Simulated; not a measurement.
# K2Pb3C3O9F2: a single-point run

The task is a single point on K2Pb3C3O9F2 that gives the gradients at the nuclei.

Computed with an electronic-structure code (DFT, PBE, plane-wave PAW, default files, scalar-relativistic, unless a step's input says otherwise).

### Step 1. Starting point

Symmetry: P6_3/mmc, No. 194, hexagonal system. The conventional cell has a = 5.376 Å, b = 5.376 Å, c = 23.621 Å, α = 90.00°, β = 90.00°, γ = 120.00°. K (site symmetry 3m) is surrounded by 6 O at 2.76 to 2.91 Å and 3 F at 3.11 Å. Around Pb (site symmetry -6m2) lie 2 F at 2.46 Å and 6 O at 2.70 Å. Pb (site symmetry 3m) has 1 F at 2.31 Å as nearest neighbours. C (site symmetry 3m) is surrounded by 3 O at 1.30 Å. C (site symmetry -6m2) is surrounded by 3 O at 1.30 Å. Around O (site symmetry m) lie 1 C at 1.30 Å. Around O (site symmetry mm2) lie 1 C at 1.30 Å. F (site symmetry 3m) is surrounded by 2 Pb at 2.31 to 2.46 Å and 3 K at 3.11 Å.

Coordinates:

```cif
data_structure
_symmetry_space_group_name_H-M 'P 1'
_symmetry_Int_Tables_number 1
_cell_length_a 5.3761
_cell_length_b 5.3761
_cell_length_c 23.6209
_cell_angle_alpha 90.000
_cell_angle_beta 90.000
_cell_angle_gamma 120.000
_cell_volume 591.23
loop_
_atom_site_label
_atom_site_type_symbol
_atom_site_fract_x
_atom_site_fract_y
_atom_site_fract_z
_atom_site_occupancy
K1 K 0.33333 0.66667 0.84677 1
K2 K 0.66667 0.33333 0.15323 1
K3 K 0.66667 0.33333 0.34677 1
K4 K 0.33333 0.66667 0.65323 1
Pb1 Pb 0.66667 0.33333 0.75000 1
Pb2 Pb 0.33333 0.66667 0.25000 1
Pb3 Pb 0.66667 0.33333 0.95192 1
Pb4 Pb 0.33333 0.66667 0.04808 1
Pb5 Pb 0.33333 0.66667 0.45192 1
Pb6 Pb 0.66667 0.33333 0.54808 1
C1 C 0.00000 0.00000 0.93484 1
C2 C 0.00000 0.00000 0.06516 1
C3 C 0.00000 0.00000 0.43484 1
C4 C 0.00000 0.00000 0.56516 1
C5 C 0.00000 0.00000 0.75000 1
C6 C 0.00000 0.00000 0.25000 1
O1 O 0.72002 0.86001 0.93511 1
O2 O 0.13999 0.86001 0.93511 1
O3 O 0.13999 0.27998 0.93511 1
O4 O 0.27998 0.13999 0.06489 1
O5 O 0.86001 0.13999 0.06489 1
O6 O 0.86001 0.72002 0.06489 1
O7 O 0.27998 0.13999 0.43511 1
O8 O 0.86001 0.13999 0.43511 1
O9 O 0.86001 0.72002 0.43511 1
O10 O 0.72002 0.86001 0.56489 1
O11 O 0.13999 0.86001 0.56489 1
O12 O 0.13999 0.27998 0.56489 1
O13 O 0.72016 0.86008 0.75000 1
O14 O 0.13992 0.86008 0.75000 1
O15 O 0.13992 0.27984 0.75000 1
O16 O 0.27984 0.13992 0.25000 1
O17 O 0.86008 0.13992 0.25000 1
O18 O 0.86008 0.72016 0.25000 1
F1 F 0.66667 0.33333 0.85418 1
F2 F 0.33333 0.66667 0.14582 1
F3 F 0.33333 0.66667 0.35418 1
F4 F 0.66667 0.33333 0.64582 1
```

### Step 2. Running it

The input, input.yaml:

```yaml
crystal:
  lattice:
    - [5.3760885279, 0.0, 0.0]
    - [-2.6880442639, 4.6558292381, 0.0]
    - [0.0, 0.0, 23.620873]
  atoms:
    - { symbol: K, position: [0.3333333333, 0.6666666667, 0.846774] }
    - { symbol: K, position: [0.6666666667, 0.3333333333, 0.153226] }
    - { symbol: K, position: [0.6666666667, 0.3333333333, 0.346774] }
    - { symbol: K, position: [0.3333333333, 0.6666666667, 0.653226] }
    - { symbol: Pb, position: [0.6666666667, 0.3333333333, 0.75] }
    - { symbol: Pb, position: [0.3333333333, 0.6666666667, 0.25] }
    - { symbol: Pb, position: [0.6666666667, 0.3333333333, 0.951916] }
    - { symbol: Pb, position: [0.3333333333, 0.6666666667, 0.048084] }
    - { symbol: Pb, position: [0.3333333333, 0.6666666667, 0.451916] }
    - { symbol: Pb, position: [0.6666666667, 0.3333333333, 0.548084] }
    - { symbol: C, position: [0.0, 0.0, 0.934843] }
    - { symbol: C, position: [0.0, 0.0, 0.065157] }
    - { symbol: C, position: [0.0, 0.0, 0.434843] }
    - { symbol: C, position: [0.0, 0.0, 0.565157] }
    - { symbol: C, position: [0.0, 0.0, 0.75] }
    - { symbol: C, position: [0.0, 0.0, 0.25] }
    - { symbol: O, position: [0.72001899, 0.860009495, 0.935111] }
    - { symbol: O, position: [0.139990505, 0.860009495, 0.935111] }
    - { symbol: O, position: [0.139990505, 0.27998101, 0.935111] }
    - { symbol: O, position: [0.27998101, 0.139990505, 0.064889] }
    - { symbol: O, position: [0.860009495, 0.139990505, 0.064889] }
    - { symbol: O, position: [0.860009495, 0.72001899, 0.064889] }
    - { symbol: O, position: [0.27998101, 0.139990505, 0.435111] }
    - { symbol: O, position: [0.860009495, 0.139990505, 0.435111] }
    - { symbol: O, position: [0.860009495, 0.72001899, 0.435111] }
    - { symbol: O, position: [0.72001899, 0.860009495, 0.564889] }
    - { symbol: O, position: [0.139990505, 0.860009495, 0.564889] }
    - { symbol: O, position: [0.139990505, 0.27998101, 0.564889] }
    - { symbol: O, position: [0.72015599, 0.860077995, 0.75] }
    - { symbol: O, position: [0.139922005, 0.860077995, 0.75] }
    - { symbol: O, position: [0.139922005, 0.27984401, 0.75] }
    - { symbol: O, position: [0.27984401, 0.139922005, 0.25] }
    - { symbol: O, position: [0.860077995, 0.139922005, 0.25] }
    - { symbol: O, position: [0.860077995, 0.72015599, 0.25] }
    - { symbol: F, position: [0.6666666667, 0.3333333333, 0.854182] }
    - { symbol: F, position: [0.3333333333, 0.6666666667, 0.145818] }
    - { symbol: F, position: [0.3333333333, 0.6666666667, 0.354182] }
    - { symbol: F, position: [0.6666666667, 0.3333333333, 0.645818] }
kpoints:
  mp_grid: { grid: [1, 1, 1] }
scf:
  occupations: { method: fermi_dirac, width: 0.02 }
  max_iter: 100
hamiltonian:
  xc: pbe
  pseudopotentials: { kind: paw }
output:
  forces: true
  stress: true
  populations: true
  efg:
    quadrupole_moments_barn: { K: 0.0603, O: -0.02558 }
    contact_densities: true
```

The run is started by

```
dft run input.yaml --threads 1 --pin off --max-ram 3072MiB --backend cpu --events-out ev --progress --plain --runs-dir out
```

Q: Will this input give a usable result? If not, why, and what should change?

The run converged and reported no error, with warnings (gradients without spin orbit). Convergence says nothing about whether the input makes sense.

The suspect setting: kpoints.mp_grid.grid is [1, 1, 1]. Band dispersion is ignored when only one k-point is used.

Run again and compare: set kpoints.mp_grid.grid to [5, 5, 1].

Of two timed runs behind this (inputs of 38 atoms), the shorter took 16 s of wall time and the longer 72 s, on one thread of Arm Neoverse V1. The hosts were shared, so the times are rough. The program was a development build.
